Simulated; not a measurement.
# RbGdS2 (R-3m): equation of state

Aim: energy against volume of RbGdS2 in PBE, for its equilibrium volume and stiffness.

Program: an electronic-structure code. These are calculated values, not measurements. Logs are shortened: lines on timing, memory, paths and dates and some standing lists are left out, and cuts for length are marked.

## Step 1: Starting point

Symmetry: R-3m, No. 166, trigonal system. The conventional cell has a = 4.110 Å, b = 4.110 Å, c = 22.900 Å, α = 90.00°, β = 90.00°, γ = 120.00°. Around Gd (site symmetry -3m) lie 6 S at 2.81 Å. Rb (site symmetry -3m) is surrounded by 6 S at 3.32 Å. S (site symmetry 3m) has 3 Gd at 2.81 Å as nearest neighbours.

## Step 2: Single point, PBE, collinear spin, ferromagnetic start, 26.24 Å³/atom (volume scaled by 0.94)

The input, input.yaml:

```yaml
crystal:
  lattice:
    - [2.0130494534, 1.1622346438, 7.4775072965]
    - [-2.0130494534, 1.1622346438, 7.4775072965]
    - [0.0, -2.3244692877, 7.4775072965]
  atoms:
    - { symbol: Gd, position: [0.5, 0.5, 0.5], spin: 7.0 }
    - { symbol: Rb, position: [0.0, 0.0, 0.0] }
    - { symbol: S, position: [0.768, 0.768, 0.768] }
    - { symbol: S, position: [0.232, 0.232, 0.232] }
hamiltonian:
  xc: pbe
  pseudopotentials: { kind: paw }
magnetization:
  spin_polarized: true
kpoints:
  mp_grid: { grid: [8, 8, 8] }
scf:
  occupations: { method: fermi_dirac, width: 0.05 }
output:
  forces: true
  stress: true
  eigenvalues: true
```

Potentials or basis: built-in PAW.

Started as:

```console
dft run input.yaml --threads 2 --pin off --max-ram 5120MiB --backend cpu --events-out ev --progress --plain --runs-dir out
```

Standard output:

```text
Warning: RAYON_NUM_THREADS=2 ignored (pool sized by the plan → 2); use --threads N
basis.fft_grid_basis auto: the FFT boxes are laid along the combinations [[1, 0, -1], [0, 1, -1], [0, 0, 1]] of the cell's own vectors, 4.026, 4.026 and 7.830 Å long. The dense box has 27×27×54 points. Along the cell's own vectors, as sized, it would have 54×54×54, 4.00 times as many. Of the 12 symmetry operations that the crystal satisfies within crystal.symmetry.tolerance (time reversal apart; of a slab, those that keep its plane) the dense box along the cell's own vectors carries 12, and the one as laid loses 8 of those. basis.fft_grid_basis: typed keeps the cell's own vectors: state it where this run's energies or levels are differenced outside the engine with another run's, or held beside a run that keeps those vectors.
Engine: dft, x86_64-unknown-linux-gnu
Pseudopotentials: kind: paw
Pseudopotential: Gd, paw, valence charge 18, recommended cutoff 420 eV (normal), Gd.paw
Pseudopotential: Rb, paw, valence charge 9, recommended cutoff 420 eV (normal), Rb.paw
Pseudopotential: S, paw, valence charge 6, recommended cutoff 420 eV (normal), S.paw
Functional definition: PBE
  parameter kappa = 0.804
  parameter beta = 0.06672455060314922
  exchange = pbe_x(kappa = kappa, mu = beta*pi^2/3)
  correlation = pbe_c(beta = beta)
Crystal: 4 atoms, lattice volume = 104.968 Å³
Basis set: ecut = 420 eV, 2047 PW (Γ), FFT grids on a1−a3, a2−a3, a3, exchange–correlation on 54×54×108 points (8 copies of the dense FFT grid, shifted against one another)
Bands: 28, of which v1, the nominal top of the filled ones, is band 20 counted from 1 (19 counted from 0)
Symmetry: 12 space group operations
Space group: R-3m (ITA 166), of the structure as read, at distance tolerance 4.7e-5 Å
Magnetic group: BNS 166.97 (UNI 1327), of the structure as read, at distance tolerance 4.7e-5 Å
k-points: 65 of 512
Non-local potential: Gd, projectors of the file, l = 0: 3, l = 1: 2, l = 2: 2, l = 3: 3
Non-local potential: Rb, projectors of the file, l = 0: 3, l = 1: 2, l = 2: 2
Non-local potential: S, projectors of the file, l = 0: 2, l = 1: 2, l = 2: 2
PAW form: soft (Blöchl's): semilocal exchange-correlation on the pseudo side does not see the compensation charge
PAW one-centre angular grid: Gd, 590 points (default); XC on 64 Gauss nodes
PAW one-centre angular grid: Rb, 110 points (default); XC on 64 Gauss nodes
PAW one-centre angular grid: S, 110 points (default); XC on 64 Gauss nodes
Initial density: superposition of atomic densities (chi_scale 0.1, normalization cell, long waves kept (reshape's long-wave potential 0.07 eV rms))
Starting moments: Σ|m| = 7 μB on 1 of 4 sites
Initial wavefunctions: pseudopotential atomic-orbital guess
Functional: x = pbe(κ = 0.804, μ = 0.2195149727645171), c = pbe(β = 0.06672455060314922)
iter 1 solved again at ethr=2.05e-3 eV; its pass at ethr=3.10e-3 eV (dr2=8.00e-1 eV) is discarded
SCF iter   1: F=—  HF=-14410.961989 eV  |F-HF|=—  |Δ(HF+E_count)|=         —  Δρ=2.01e-2 (↑2.01e-2 ↓1.66e-2)  dr2=8.02e-1  dr2_m=1.69e-1  M=7.000 μB ∫|m|=7.000 μB  β_m=0.30  ethr=2.05e-3  ⟨swp⟩=1.0  Hψ=21278  notcnv=0
Mixer restart at iter 1: flushing history
preconditioner: auto → Resta (q_TF=auto, 2.313 Å⁻¹)  ε∞=5.4  [insulator: Δε(μ)=0.694 eV  Ē_g=9.776 eV  σ=0.050 eV  W_gap=0.99  n_scr=28 (ndim 8)  ℏωp=20.5 eV  f_vac=0.000  D(μ)=0.01/eV (n_scr^D=0)  ε∞_Penn≈5.4]
spin=Collinear: Resta preconditioning applied to the charge; magnetization (m = ρ↑ − ρ↓) channel mixes plain (no charge-response kernel on spin).
SCF iter   2: F=—  HF=-14410.848186 eV  |F-HF|=—  |Δ(HF+E_count)|=   1.14e-1  Δρ=1.47e-2 (↑1.27e-2 ↓1.47e-2)  dr2=3.53e-1  dr2_m=1.00e-1  M=7.000 μB ∫|m|=7.000 μB  β_m=0.57  ethr=2.05e-3  ⟨swp⟩=2.6  Hψ=4824  notcnv=0
SCF iter   3: F=—  HF=-14411.017358 eV  |F-HF|=—  |Δ(HF+E_count)|=   1.69e-1  Δρ=6.25e-3 (↑6.25e-3 ↓5.51e-3)  dr2=4.48e-2  dr2_m=2.37e-2  M=7.000 μB ∫|m|=7.007 μB  β_m=0.62  ethr=9.05e-4  ⟨swp⟩=2.7  Hψ=7617  notcnv=0  defer=65
SCF iter   4: F=—  HF=-14411.059647 eV  |F-HF|=—  |Δ(HF+E_count)|=   4.23e-2  Δρ=2.23e-3 (↑1.31e-3 ↓2.23e-3)  dr2=1.49e-2  dr2_m=4.90e-4  M=7.000 μB ∫|m|=7.031 μB  β_m=0.75  ethr=1.15e-4  ⟨swp⟩=2.6  Hψ=7855  notcnv=0  defer=67
SCF iter   5: F=—  HF=-14411.065794 eV  |F-HF|=—  |Δ(HF+E_count)|=   6.15e-3  Δρ=7.99e-4 (↑2.98e-4 ↓7.99e-4)  dr2=1.41e-3  dr2_m=1.06e-4  M=7.000 μB ∫|m|=7.042 μB  β_m=0.87  ethr=3.81e-5  ⟨swp⟩=3.2  Hψ=7671  notcnv=0  defer=68
SCF iter   6: F=—  HF=-14411.066732 eV  |F-HF|=—  |Δ(HF+E_count)|=   9.38e-4  Δρ=1.08e-4 (↑1.00e-4 ↓1.08e-4)  dr2=5.58e-5  dr2_m=1.56e-6  M=7.000 μB ∫|m|=7.046 μB  β_m=0.94  ethr=3.60e-6  ⟨swp⟩=2.0  Hψ=7311  notcnv=0  defer=68
SCF iter   7: F=—  HF=-14411.066798 eV  |F-HF|=—  |Δ(HF+E_count)|=   6.62e-5  Δρ=3.70e-5 (↑2.98e-5 ↓3.70e-5)  dr2=7.64e-6  dr2_m=4.37e-8  M=7.000 μB ∫|m|=7.046 μB  β_m=0.97  ethr=1.43e-7  ⟨swp⟩=2.0  Hψ=6169  notcnv=0  defer=70
SCF iter   8: F=—  HF=-14411.066806 eV  |F-HF|=—  |Δ(HF+E_count)|=   8.01e-6  Δρ=1.09e-5 (↑1.09e-5 ↓9.90e-6)  dr2=7.13e-7  dr2_m=1.00e-8  M=7.000 μB ∫|m|=7.046 μB  β_m=0.98  ethr=1.96e-8  ⟨swp⟩=2.1  Hψ=5808  notcnv=0  defer=70
iter 9 met the thresholds in force, and the SCF goes on: an eigenvalue changes by 1.07 meV, over its tolerance of 0.50 meV (output.eigenvalues, Limitations)
SCF iter   9: F=-14411.066808 eV  HF=-14411.066808 eV  |F-HF|=2.78e-8  |Δ(HF+E_count)|=   1.31e-6  Δρ=4.19e-6 (↑2.68e-6 ↓4.19e-6)  dr2=8.52e-8  dr2_m=5.18e-9  M=7.000 μB ∫|m|=7.046 μB  β_m=0.99  ethr=2.56e-10  ⟨swp⟩=7.8  Hψ=18063  notcnv=0
iter 10 met the thresholds in force, and the SCF goes on: an eigenvalue changes by 0.11 meV, over its tolerance of 0.06 meV (output.eigenvalues, Limitations)
SCF iter  10: F=-14411.066808 eV  HF=-14411.066808 eV  |F-HF|=7.57e-10  |Δ(HF+E_count)|=   7.01e-8  Δρ=9.34e-7 (↑6.66e-7 ↓9.34e-7)  dr2=3.13e-9  dr2_m=7.95e-11  M=7.000 μB ∫|m|=7.046 μB  β_m=1.00  ethr=2.19e-10  ⟨swp⟩=2.7  Hψ=12602  notcnv=0
Mixer restart at iter 10: flushing history
SCF iter  11: F=-14411.066808 eV  HF=-14411.066808 eV  |F-HF|=2.38e-10  |Δ(HF+E_count)|=   1.68e-9  Δρ=3.05e-7 (↑3.05e-7 ↓2.94e-7)  dr2=3.68e-10  dr2_m=1.66e-11  M=7.000 μB ∫|m|=7.046 μB  ethr=8.03e-12  ⟨swp⟩=1.1  Hψ=10355  notcnv=0
SCF 1 converged in 11 iterations: F = -14411.066808 eV  dr2 = 3.68e-10
SCF converged after 11 iterations
an eigenvalue changed by more than its tolerance at an iteration that met the thresholds in force, so the SCF went on 2 times, its first undamped step at iteration 10: the last check found none over its tolerance
Magnetization: 7.0000 μB (23.0000 up, 16.0000 down)
Absolute magnetization: 7.0463 μB (∫|ρ↑−ρ↓|, with the PAW one-centre terms)
Spin contamination: 0.0100 ħ² per cell (⟨S²⟩ above its minimum at these occupations)
Per-site moments (μB) at R_I (Å): [(6.889648367691015, 1.1335208566228843), (0.0008657227867236665, 1.3411277710939253), (-0.006335862777212599, 1.1335208566228843), (-0.006335862777212917, 1.1335208566228843)]
Free energy (F): -14411.066808 eV
Harris-Foulkes:  -14411.066808 eV  (|F-HF|=2.38e-10)
Internal energy: -14411.066808 eV  (E = F + TS)
E sigma→0 (E₀):  -14411.066808 eV
Fermi energy:    8.049060 eV
--- Per-component energies (eV) ---
  E_band       = -121.139431
  E_kinetic    = 815.049821
  E_local      = -3572.512099  (includes V_loc(G=0)·N_el)
  E_nonlocal   = 519.086719
  E_hartree    = 1419.187072
  E_xc         = -562.317957
  E_vxc        = -570.241952  (∫ρ·V_xc dr)
  E_paw        = -10268.243040  (= ΣΔE_a)
  E_vpaw       = -150.896173  (= ΣTr[D̂ρ^β])
  E_aug_tail   = 0.000003  (compensation charges beyond the density's cutoff)
  E_ewald      = -2761.317326
  E_smearing   = -0.000000  (= −TS)
  E_closure    = 0.000000  (closes the sum)
  Σ components = -14411.066808   (vs F -14411.066808, Δ=0.00e0)
--- Forces (eV/Å), atoms counted from 1 ---
  atom   1  Gd     0.00000000    -0.00000000     0.00000000
  atom   2  Rb     0.00000000     0.00000000     0.00000000
  atom   3  S      0.00000000     0.00000000    -0.19036810
  atom   4  S      0.00000000    -0.00000000     0.19036810
  max |Σ_I F_I| component: 2.78e-17 eV/Å
--- Stress (GPa, compression-positive) ---
        4.181079       0.000000       0.000000
        0.000000       4.181079       0.000000
        0.000000       0.000000       4.042885
  P = ⅓ Tr σ = 4.1350 GPa (41.350 kbar)
--- Band table (eV; the first three rows and the last of 130) ---
  k-point 0 ↑: bands = ["-36.5091", "-18.6554", "-14.0505", "-13.8517", "-13.8517", "-4.3597", "-4.0304", "-2.5806", "-2.5806", "-2.1369", "3.9008", "3.9008", "3.9342", "3.9815", "4.0102", "4.0102", "4.0623", "4.0649", "5.2447", "5.2447", "6.9875", "7.2209", "7.2209", "10.4334", "10.4334", "10.5101", "10.9515", "12.5883"]
  k-point 1 ↑: bands = ["-36.5075", "-18.6474", "-14.0402", "-13.8940", "-13.8600", "-4.2770", "-3.9967", "-2.6468", "-2.6022", "-2.2102", "3.8935", "3.9100", "3.9422", "3.9656", "3.9835", "4.0088", "4.0442", "4.3066", "5.1689", "5.3292", "6.5634", "6.9655", "7.0105", "10.3019", "10.7846", "10.7980", "11.4740", "12.3303"]
  k-point 2 ↑: bands = ["-36.5036", "-18.6280", "-14.0181", "-13.9905", "-13.8799", "-4.0968", "-3.9297", "-2.7635", "-2.6537", "-2.3649", "3.8855", "3.9310", "3.9341", "3.9767", "3.9919", "4.0069", "4.0131", "4.6666", "5.0257", "5.4889", "5.6374", "6.6510", "6.8047", "9.9753", "11.4598", "11.4786", "11.8910", "12.8570"]
  k-point 64 ↓: bands = ["-33.4658", "-18.6552", "-11.9196", "-11.6374", "-11.6374", "-4.6136", "-3.4162", "-2.5797", "-2.5797", "-2.3929", "4.6894", "5.4473", "5.4473", "5.7964", "6.6965", "6.6965", "9.0913", "9.2063", "9.2063", "9.3172", "9.4314", "9.5537", "9.5537", "11.1786", "11.1786", "11.3731", "11.6707", "12.8790"]
```

Run time: 23 s. Hardware: 2 threads of Intel Xeon at 2.70GHz, shared host; peak memory 0.64 GiB.

What came out:

```yaml
Free_energy: -14411.0668 eV
Pressure: 4.1 GPa
Largest_force: 0.190 eV/Å
Band_gap_on_the_k_mesh: 1.87 eV, indirect (least direct gap 1.89 eV)
Net_moment: 7.00 μB per cell
Absolute_moment: 7.05 μB per cell
Site_moments: Gd +6.89; Rb +0.00; S -0.01 μB
```

Caveat: spin-orbit coupling is left out, which moves the levels of the heavy elements; a cell with one magnetic atom can't hold antiferromagnetic order, which such compounds often take; without U or exact exchange the f levels are misplaced, which can close gaps and shift moments and volumes.

## Step 3: Single point, PBE, collinear spin, ferromagnetic start, 26.80 Å³/atom (volume scaled by 0.96)

Changes to input.yaml since step 2:

```diff
@@ -2,5 +2,5 @@
   lattice:
-    - [2.0130494534, 1.1622346438, 7.4775072965]
-    - [-2.0130494534, 1.1622346438, 7.4775072965]
-    - [0.0, -2.3244692877, 7.4775072965]
+    - [2.0272263251, 1.1704196645, 7.5301675336]
+    - [-2.0272263251, 1.1704196645, 7.5301675336]
+    - [0.0, -2.340839329, 7.5301675336]
   atoms:
```

Potentials or basis: built-in PAW.

Started as:

```console
dft run input.yaml --threads 2 --pin off --max-ram 5120MiB --backend cpu --events-out ev --progress --plain --runs-dir out
```

It took 22 s on 2 threads of Intel Xeon at 2.70GHz, shared host; peak memory 0.64 GiB.

It converged, with:

| Quantity | Value |
| --- | --- |
| Free energy | -14411.1150 eV |
| Pressure | 2.8 GPa |
| Largest force | 0.082 eV/Å |
| Band gap on the k mesh | 1.83 eV, indirect (least direct gap 1.84 eV) |
| Net moment | 7.00 μB per cell |
| Absolute moment | 7.05 μB per cell |
| Site moments | Gd +6.89; Rb +0.00; S -0.01 μB |

Caveat: spin-orbit coupling is left out, which moves the levels of the heavy elements; a cell with one magnetic atom can't hold antiferromagnetic order, which such compounds often take; without U or exact exchange the f levels are misplaced, which can close gaps and shift moments and volumes.

## Step 4: Single point, PBE, collinear spin, ferromagnetic start, 27.36 Å³/atom (volume scaled by 0.98)

Changes to input.yaml since step 3:

```diff
@@ -2,5 +2,5 @@
   lattice:
-    - [2.0272263251, 1.1704196645, 7.5301675336]
-    - [-2.0272263251, 1.1704196645, 7.5301675336]
-    - [0.0, -2.340839329, 7.5301675336]
+    - [2.0412076381, 1.1784917794, 7.5821013646]
+    - [-2.0412076381, 1.1784917794, 7.5821013646]
+    - [0.0, -2.3569835587, 7.5821013646]
   atoms:
```

Started as:

```console
dft run input.yaml --threads 2 --pin off --max-ram 5120MiB --backend cpu --events-out ev --progress --plain --runs-dir out
```

Wall time 16 s (2 threads of Intel Xeon at 2.70GHz, shared host); peak memory 0.65 GiB.

The run converged. Its results:

* Free energy: -14411.1455 eV
* Pressure: 1.6 GPa
* Largest force: 0.019 eV/Å
* Band gap on the k mesh: 1.78 eV, indirect (least direct gap 1.79 eV)
* Net moment: 7.00 μB per cell
* Absolute moment: 7.04 μB per cell
* Site moments: Gd +6.90; Rb +0.00; S -0.01 μB

Caveat: spin-orbit coupling is left out, which moves the levels of the heavy elements; a cell with one magnetic atom can't hold antiferromagnetic order, which such compounds often take; without U or exact exchange the f levels are misplaced, which can close gaps and shift moments and volumes.

## Step 5: Single point, PBE, collinear spin, ferromagnetic start, 27.92 Å³/atom

Changes to input.yaml since step 4:

```diff
@@ -2,5 +2,5 @@
   lattice:
-    - [2.0412076381, 1.1784917794, 7.5821013646]
-    - [-2.0412076381, 1.1784917794, 7.5821013646]
-    - [0.0, -2.3569835587, 7.5821013646]
+    - [2.055, 1.1864548032, 7.6333333333]
+    - [-2.055, 1.1864548032, 7.6333333333]
+    - [0.0, -2.3729096064, 7.6333333333]
   atoms:
```

Started as:

```console
dft run input.yaml --threads 2 --pin off --max-ram 5120MiB --backend cpu --events-out ev --progress --plain --runs-dir out
```

It took 19 s on 2 threads of Intel Xeon at 2.70GHz, shared host; peak memory 0.66 GiB.

It converged, with:

```
Free energy            : -14411.1600 eV
Pressure               : 0.5 GPa
Largest force          : 0.114 eV/Å
Band gap on the k mesh : 1.73 eV, indirect (least direct gap 1.74 eV)
Net moment             : 7.00 μB per cell
Absolute moment        : 7.04 μB per cell
Site moments           : Gd +6.90; Rb +0.00; S -0.01 μB
```

Caveat: spin-orbit coupling is left out, which moves the levels of the heavy elements; a cell with one magnetic atom can't hold antiferromagnetic order, which such compounds often take; without U or exact exchange the f levels are misplaced, which can close gaps and shift moments and volumes.

## Step 6: Single point, PBE, collinear spin, ferromagnetic start, 28.48 Å³/atom (volume scaled by 1.02)

Changes to input.yaml since step 5:

```diff
@@ -2,5 +2,5 @@
   lattice:
-    - [2.055, 1.1864548032, 7.6333333333]
-    - [-2.055, 1.1864548032, 7.6333333333]
-    - [0.0, -2.3729096064, 7.6333333333]
+    - [2.0686096681, 1.1943123488, 7.6838866829]
+    - [-2.0686096681, 1.1943123488, 7.6838866829]
+    - [0.0, -2.3886246975, 7.6838866829]
   atoms:
```

Potentials or basis: built-in PAW.

Started as:

```console
dft run input.yaml --threads 2 --pin off --max-ram 5120MiB --backend cpu --events-out ev --progress --plain --runs-dir out
```

Run time: 17 s. Hardware: 2 threads of Intel Xeon at 2.70GHz, shared host; peak memory 0.66 GiB.

The run converged. Its results:

- Free energy: -14411.1602 eV
- Pressure: -0.5 GPa
- Largest force: 0.202 eV/Å
- Band gap on the k mesh: 1.68 eV, indirect (least direct gap 1.69 eV)
- Net moment: 7.00 μB per cell
- Absolute moment: 7.04 μB per cell
- Site moments: Gd +6.90; Rb +0.00; S -0.01 μB

Caveat: spin-orbit coupling is left out, which moves the levels of the heavy elements; a cell with one magnetic atom can't hold antiferromagnetic order, which such compounds often take; without U or exact exchange the f levels are misplaced, which can close gaps and shift moments and volumes.

## Step 7: Single point, PBE, collinear spin, ferromagnetic start, 29.03 Å³/atom (volume scaled by 1.04)

Changes to input.yaml since step 6:

```diff
@@ -2,5 +2,5 @@
   lattice:
-    - [2.0686096681, 1.1943123488, 7.6838866829]
-    - [-2.0686096681, 1.1943123488, 7.6838866829]
-    - [0.0, -2.3886246975, 7.6838866829]
+    - [2.0820425749, 1.2020678411, 7.7337834491]
+    - [-2.0820425749, 1.2020678411, 7.7337834491]
+    - [0.0, -2.4041356821, 7.7337834491]
   atoms:
@@ -23 +23,5 @@
   eigenvalues: true
+  write_density: true
+  write_potential: true
+  elf: true
+  volumetric_format: npy
```

Started as:

```console
dft run input.yaml --threads 2 --pin off --max-ram 5120MiB --backend cpu --events-out ev --progress --plain --runs-dir out
```

Run time: 19 s. Hardware: 2 threads of Intel Xeon at 2.70GHz, shared host; peak memory 0.67 GiB.

It converged, with:

- Free energy: -14411.1474 eV
- Pressure: -1.4 GPa
- Largest force: 0.285 eV/Å
- Band gap on the k mesh: 1.63 eV, indirect (least direct gap 1.64 eV)
- Net moment: 7.00 μB per cell
- Absolute moment: 7.04 μB per cell
- Site moments: Gd +6.91; Rb +0.00; S -0.01 μB

Caveat: spin-orbit coupling is left out, which moves the levels of the heavy elements; a cell with one magnetic atom can't hold antiferromagnetic order, which such compounds often take; without U or exact exchange the f levels are misplaced, which can close gaps and shift moments and volumes.

## Step 8: Single point, PBE, collinear spin, ferromagnetic start, 29.59 Å³/atom (volume scaled by 1.06)

Changes to input.yaml since step 7:

```diff
@@ -2,5 +2,5 @@
   lattice:
-    - [2.0820425749, 1.2020678411, 7.7337834491]
-    - [-2.0820425749, 1.2020678411, 7.7337834491]
-    - [0.0, -2.4041356821, 7.7337834491]
+    - [2.0953043501, 1.2097245306, 7.7830445445]
+    - [-2.0953043501, 1.2097245306, 7.7830445445]
+    - [0.0, -2.4194490611, 7.7830445445]
   atoms:
```

Started as:

```console
dft run input.yaml --threads 2 --pin off --max-ram 5120MiB --backend cpu --events-out ev --progress --plain --runs-dir out
```

Wall time 19 s (2 threads of Intel Xeon at 2.70GHz, shared host); peak memory 0.69 GiB.

The run converged. Its results:

* Free energy: -14411.1229 eV
* Pressure: -2.1 GPa
* Largest force: 0.362 eV/Å
* Band gap on the k mesh: 1.58 eV, indirect (least direct gap 1.59 eV)
* Net moment: 7.00 μB per cell
* Absolute moment: 7.04 μB per cell
* Site moments: Gd +6.91; Rb +0.00; S -0.01 μB

Caveat: spin-orbit coupling is left out, which moves the levels of the heavy elements; a cell with one magnetic atom can't hold antiferromagnetic order, which such compounds often take; without U or exact exchange the f levels are misplaced, which can close gaps and shift moments and volumes.

## Step 9: Equation of state, PBE, collinear spin, ferromagnetic start

Potentials or basis: built-in PAW.

No new run: the results of the series are fitted here.

Results:

| Quantity | Value |
| --- | --- |
| Equilibrium volume | 28.20 Å³/atom |
| Bulk modulus at fixed shape and positions | 49 GPa |
| Pressure derivative of the bulk modulus | 4.2 |

Energy against volume, from the lowest point:
| volume (Å³/atom) | energy (meV/atom) |
| --- | --- |
| 26.242 | 23.34 |
| 26.800 | 11.29 |
| 27.359 | 3.67 |
| 27.917 | 0.04 |
| 28.475 | 0.00 |
| 29.034 | 3.20 |
| 29.592 | 9.32 |

Caveat: the cell was scaled at fixed shape and fractional positions, which overstates the stiffness of a crystal with free parameters, most of all of layers and chains; spin-orbit coupling is left out, which moves the levels of the heavy elements; without U or exact exchange the f levels are misplaced, which can close gaps and shift moments and volumes. The state reached can hang on the start; a lower one may exist.
